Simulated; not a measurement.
# CaS (Oldhamite) (Fm-3m): settings compared

Aim: see how the results for CaS (Oldhamite) move with the level of theory and the settings. Levels: LDA, PBE. Tasks: band structure, single point, equation of state.

Everything below comes from runs of the program. Logs are shortened: lines on timing, memory, paths and dates and some standing lists are left out, and cuts for length are marked.

### Step 1. Starting point

It takes space group Fm-3m (No. 225, cubic). Conventional cell: a = 5.686 Å, b = 5.686 Å, c = 5.686 Å, α = 90.00°, β = 90.00°, γ = 90.00°. Ca (site symmetry m-3m) has 6 S at 2.84 Å as nearest neighbours. S (site symmetry m-3m) is surrounded by 6 Ca at 2.84 Å.

### Step 2. Band structure, LDA

File input.yaml:

```yaml
crystal:
  lattice:
    - [0.0, 2.843, 2.843]
    - [2.843, 0.0, 2.843]
    - [2.843, 2.843, 0.0]
  atoms:
    - { symbol: Ca, position: [0.0, 0.0, 0.0] }
    - { symbol: S, position: [0.5, 0.5, 0.5] }
hamiltonian:
  xc: lda
  pseudopotentials: { kind: paw }
kpoints:
  mp_grid: { grid: [8, 8, 8] }
  band_path:
    path:
      - [[0.0, 0.0, 0.0], [0.5, 0.0, 0.5], [0.5, 0.25, 0.75], [0.375, 0.375, 0.75], [0.0, 0.0, 0.0], [0.5, 0.5, 0.5], [0.625, 0.25, 0.625], [0.5, 0.25, 0.75], [0.5, 0.5, 0.5], [0.375, 0.375, 0.75]]
      - [[0.625, 0.25, 0.625], [0.5, 0.0, 0.5]]
    npoints: 14
scf:
  occupations: { method: fermi_dirac, width: 0.05 }
  n_extra_bands: 6
output:
  forces: true
  stress: true
  eigenvalues: true
  fatbands: true
```

Potentials or basis: built-in PAW.

Started as:

```
$ dft run input.yaml --threads 2 --pin off --max-ram 5632MiB --backend cpu --events-out ev --progress --plain --runs-dir out
```

Standard output:

```text
Warning: RAYON_NUM_THREADS=2 ignored (pool sized by the plan → 2); use --threads N
scf.n_extra_bands = 6 over 8 filled bands (N_el = 16.0): the run solves 14 bands
Engine: dft, x86_64-unknown-linux-gnu
Pseudopotentials: kind: paw
Pseudopotential: Ca, paw, valence charge 10, recommended cutoff 420 eV (normal), Ca.paw
Pseudopotential: S, paw, valence charge 6, recommended cutoff 420 eV (normal), S.paw
Functional definition: SPW92
  exchange = slater_x
  correlation = pw_c
Crystal: 2 atoms, lattice volume = 45.958 Å³
Basis set: ecut = 420 eV, 893 PW (Γ)
Bands: 14, of which v1, the nominal top of the filled ones, is band 8 counted from 1 (7 counted from 0)
Symmetry: 48 space group operations
Space group: Fm-3m (ITA 225), of the structure as read, at distance tolerance 3.6e-5 Å
k-points: 29 of 512
Non-local potential: Ca, projectors of the file, l = 0: 3, l = 1: 2, l = 2: 2
Non-local potential: S, projectors of the file, l = 0: 2, l = 1: 2, l = 2: 2
PAW form: soft (Blöchl's): semilocal exchange-correlation on the pseudo side does not see the compensation charge
PAW frozen core: Ca, regenerated for the run's functional, and the local potential with it (the file was generated under x = pbe(κ = 0.804, μ = 0.2195149727645171), c = pbe(β = 0.06672455060314922))
PAW frozen core: S, regenerated for the run's functional, and the local potential with it (the file was generated under x = pbe(κ = 0.804, μ = 0.2195149727645171), c = pbe(β = 0.06672455060314922))
PAW one-centre angular grid: Ca, 110 points (default); XC on 64 Gauss nodes
PAW one-centre angular grid: S, 110 points (default); XC on 64 Gauss nodes
Initial density: superposition of atomic densities (neutral atoms: chi_scale 0, normalization atom), corrected by the library's trained network
Initial wavefunctions: pseudopotential atomic-orbital guess
Functional: x = slater, c = lda
SCF iter   1: F=—  HF=-2646.668539 eV  |F-HF|=—  |Δ(HF+E_count)|=         —  Δρ=5.72e-3  dr2=1.51e-2  ethr=1.77e-3  ⟨swp⟩=7.1  Hψ=2772  notcnv=0
preconditioner: auto → none  [insulator: Δε(μ)=2.050 eV  Ē_g=16.665 eV  σ=0.050 eV  W_gap=1.00  n_scr=14 (ndim 8)  ℏωp=20.5 eV  f_vac=0.000  D(μ)=0.00/eV (n_scr^D=0)  ε∞_Penn≈2.5]
SCF iter   2: F=—  HF=-2646.664037 eV  |F-HF|=—  |Δ(HF+E_count)|=   4.50e-3  Δρ=2.58e-3  dr2=1.42e-3  ethr=9.46e-5  ⟨swp⟩=2.6  Hψ=835  notcnv=0  defer=22
SCF iter   3: F=—  HF=-2646.663726 eV  |F-HF|=—  |Δ(HF+E_count)|=   3.11e-4  Δρ=8.87e-4  dr2=2.52e-4  ethr=8.90e-6  ⟨swp⟩=2.6  Hψ=575  notcnv=0  defer=22
SCF iter   4: F=—  HF=-2646.663670 eV  |F-HF|=—  |Δ(HF+E_count)|=   5.54e-5  Δρ=1.38e-4  dr2=9.68e-6  ethr=1.57e-6  ⟨swp⟩=2.1  Hψ=453  notcnv=0  defer=22
SCF iter   5: F=—  HF=-2646.663669 eV  |F-HF|=—  |Δ(HF+E_count)|=   1.61e-6  Δρ=2.12e-5  dr2=6.55e-8  ethr=6.05e-8  ⟨swp⟩=2.0  Hψ=473  notcnv=0  defer=22
SCF iter   6: F=-2646.663669 eV  HF=-2646.663669 eV  |F-HF|=2.34e-9  |Δ(HF+E_count)|=   1.15e-8  Δρ=3.08e-6  dr2=3.18e-9  ethr=4.09e-10  ⟨swp⟩=5.7  Hψ=1958  notcnv=0
SCF 1 converged in 6 iterations: F = -2646.663669 eV  dr2 = 3.18e-9
NSCF: frozen V_eff on 142 k-points
SCF converged after 6 iterations
Free energy (F): -2646.663669 eV
Harris-Foulkes:  -2646.663669 eV  (|F-HF|=2.34e-9)
Internal energy: -2646.663669 eV  (E = F + TS)
E sigma→0 (E₀):  -2646.663669 eV
Fermi energy:    6.860668 eV
--- Per-component energies (eV) ---
  E_band       = -136.128738
  E_kinetic    = 385.761172
  E_local      = -824.798537  (includes V_loc(G=0)·N_el)
  E_nonlocal   = 96.032249
  E_hartree    = 268.860476
  E_xc         = -232.783826
  E_vxc        = -259.453845  (∫ρ·V_xc dr)
  E_paw        = -1385.037473  (= ΣΔE_a)
  E_vpaw       = -71.389833  (= ΣTr[D̂ρ^β])
  E_aug_tail   = -0.000003  (compensation charges beyond the density's cutoff)
  E_ewald      = -955.134092
  E_core_change = 0.436363  (= ΣΔE_core)
  E_smearing   = -0.000000  (= −TS)
  E_closure    = -0.000000  (closes the sum)
  Σ components = -2646.663669   (vs F -2646.663669, Δ=0.00e0)
--- Forces (eV/Å), atoms counted from 1 ---
  atom   1  Ca    -0.00000000    -0.00000000    -0.00000000
  atom   2  S      0.00000000    -0.00000000    -0.00000000
  max |Σ_I F_I| component: 6.71e-30 eV/Å
--- Stress (GPa, compression-positive) ---
       -3.840499      -0.000000      -0.000000
        0.000000      -3.840499       0.000000
        0.000000      -0.000000      -3.840499
  P = ⅓ Tr σ = -3.8405 GPa (-38.405 kbar)
--- Band table (eV; the first three rows and the last of 29) ---
  k-point 0: bands = ["-33.0297", "-14.2534", "-14.2534", "-14.2534", "-5.5303", "5.7889", "5.7889", "5.7889", "9.6918", "9.7543", "9.7543", "9.7543", "10.3934", "10.3934"]
  k-point 1: bands = ["-33.0279", "-14.2806", "-14.2555", "-14.2555", "-5.4187", "5.0948", "5.5525", "5.5525", "9.7400", "9.9866", "9.9866", "10.5010", "10.8110", "10.8110"]
  k-point 2: bands = ["-33.0235", "-14.3449", "-14.2605", "-14.2605", "-5.1350", "3.8961", "5.0926", "5.0926", "9.8691", "10.5735", "10.5735", "11.8436", "11.8436", "11.8671"]
  k-point 28: bands = ["-33.0132", "-14.3457", "-14.3457", "-14.3166", "-4.7657", "3.9560", "3.9560", "4.1868", "10.4386", "10.4386", "11.6110", "12.0857", "12.4342", "14.9562"]
```

fatbands.tsv:

```text
# ik	k_distance	band	e_minus_ef	ca0_l0_3S	ca0_l0_4S	ca0_l1_3P	s1_l0_3S	s1_l1_3P
# fermi_ev = 6.860668
# lock_threshold_ev = 1e-12
# [0, 0, 0] at k_distance = 0.000000
# [0.5, 0, 0.5] at k_distance = 1.105027
# [0.5, 0.25, 0.75] at k_distance = 1.657541
# [0.375, 0.375, 0.75] at k_distance = 2.048227
# [0, 0, 0] at k_distance = 3.220286
# [0.5, 0.5, 0.5] at k_distance = 4.177267
# [0.625, 0.25, 0.625] at k_distance = 4.853956
# [0.5, 0.25, 0.75] at k_distance = 5.244642
# [0.5, 0.5, 0.5] at k_distance = 6.026014
# [0.375, 0.375, 0.75] at k_distance = 6.702702
# [0.625, 0.25, 0.625] at k_distance = 6.702702
# [0.5, 0, 0.5] at k_distance = 7.093388
# jumps = 127
# n_points = 142
0	0.000000	0	-39.890407	0.981160	0.018525	0.000000	0.000277	0.000000
0	0.000000	1	-21.114061	0.000000	0.000000	0.994719	0.000000	0.005027
0	0.000000	2	-21.114061	0.000000	0.000000	0.994719	0.000000	0.005027
0	0.000000	3	-21.114061	0.000000	0.000000	0.994719	0.000000	0.005027
0	0.000000	4	-12.390988	0.009338	0.367893	0.000000	0.622311	0.000000
0	0.000000	5	-1.071803	0.000000	0.000000	0.005089	0.000000	0.989632
[... 1981 lines left out ...]
141	7.093388	12	5.564868	0.000000	0.000000	0.000000	0.000000	0.000000
141	7.093388	13	5.577007	0.000001	0.001482	0.000000	0.006061	0.000000
```

Wall time 1.9 s (2 threads of Intel Xeon Platinum 8375C at 2.90GHz (Ice Lake), shared host); peak memory 0.36 GiB.

What came out:

* Free energy: -2646.6637 eV
* Pressure: -3.8 GPa
* Band gap on the k mesh: 2.14 eV, indirect (least direct gap 2.96 eV)
* Band gap along the path: 2.14 eV, indirect (least direct gap 2.96 eV)

Levels at the corners of the path, in eV from the valence-band top:
```csv
point,band 4,band 5,band 6,band 7,band 8,band 9,band 10,band 11,band 12,band 13
Γ,-20.04,-11.32,0.00,0.00,0.00,3.90,3.97,3.97,3.97,4.60
X,-20.09,-10.68,-2.33,-0.82,-0.82,2.14,5.47,5.77,6.64,6.64
W,-20.11,-10.55,-1.83,-1.83,-1.60,4.65,4.65,5.82,6.30,6.65
K,-20.08,-10.57,-2.09,-1.93,-1.05,3.48,6.15,6.27,6.27,6.47
Γ,-20.04,-11.32,0.00,0.00,0.00,3.90,3.97,3.97,3.97,4.60
L,-20.06,-10.48,-3.19,-1.20,-1.20,5.02,5.90,6.03,6.03,8.07
U,-20.08,-10.57,-2.09,-1.93,-1.05,3.48,6.15,6.27,6.27,6.47
W,-20.11,-10.55,-1.83,-1.83,-1.60,4.65,4.65,5.82,6.30,6.65
L,-20.06,-10.48,-3.19,-1.20,-1.20,5.02,5.90,6.03,6.03,8.07
K,-20.08,-10.57,-2.09,-1.93,-1.05,3.48,6.15,6.27,6.27,6.47
U,-20.08,-10.57,-2.09,-1.93,-1.05,3.48,6.15,6.27,6.27,6.47
X,-20.09,-10.68,-2.33,-0.82,-0.82,2.14,5.47,5.77,6.64,6.64
```

Caveat: the PAW data sets come from PBE, with cores solved anew for the run's functional, which leaves a small shift of forces and pressure.

### Step 3. Band structure, PBE

Changes to input.yaml since step 2:

```diff
@@ -9,3 +9,3 @@
 hamiltonian:
-  xc: lda
+  xc: pbe
   pseudopotentials: { kind: paw }
@@ -25,2 +25,2 @@
   eigenvalues: true
-  fatbands: true
+  fatbands: false
```

Potentials or basis: built-in PAW.

Started as:

```
$ dft run input.yaml --threads 2 --pin off --max-ram 5632MiB --backend cpu --events-out ev --progress --plain --runs-dir out
```

Wall time 1.6 s (2 threads of Intel Xeon Platinum 8375C at 2.90GHz (Ice Lake), shared host); peak memory 0.37 GiB.

The run converged. Its results:

```yaml
Free_energy: -2723.2605 eV
Pressure: 0.8 GPa
Band_gap_on_the_k_mesh: 2.35 eV, indirect (least direct gap 3.16 eV)
Band_gap_along_the_path: 2.35 eV, indirect (least direct gap 3.16 eV)
```

Levels at the corners of the path, in eV from the valence-band top:
```tsv
point	band 5	band 6	band 7	band 8	band 9	band 10	band 11	band 12
Γ	-11.34	0.00	0.00	0.00	4.16	4.16	4.16	4.18
X	-10.71	-2.29	-0.81	-0.81	2.35	5.60	6.04	6.79
W	-10.59	-1.79	-1.79	-1.55	4.83	4.83	6.01	6.44
K	-10.60	-2.04	-1.88	-1.03	3.68	6.32	6.43	6.44
Γ	-11.34	0.00	0.00	0.00	4.16	4.16	4.16	4.18
L	-10.52	-3.10	-1.16	-1.16	5.22	6.08	6.21	6.21
U	-10.60	-2.04	-1.88	-1.03	3.68	6.32	6.43	6.44
W	-10.59	-1.79	-1.79	-1.55	4.83	4.83	6.01	6.44
L	-10.52	-3.10	-1.16	-1.16	5.22	6.08	6.21	6.21
K	-10.60	-2.04	-1.88	-1.03	3.68	6.32	6.43	6.44
U	-10.60	-2.04	-1.88	-1.03	3.68	6.32	6.43	6.44
X	-10.71	-2.29	-0.81	-0.81	2.35	5.60	6.04	6.79
```

As with any semilocal functional, this PBE gap is likely too small.

(Part 1 of 2 ends here.)
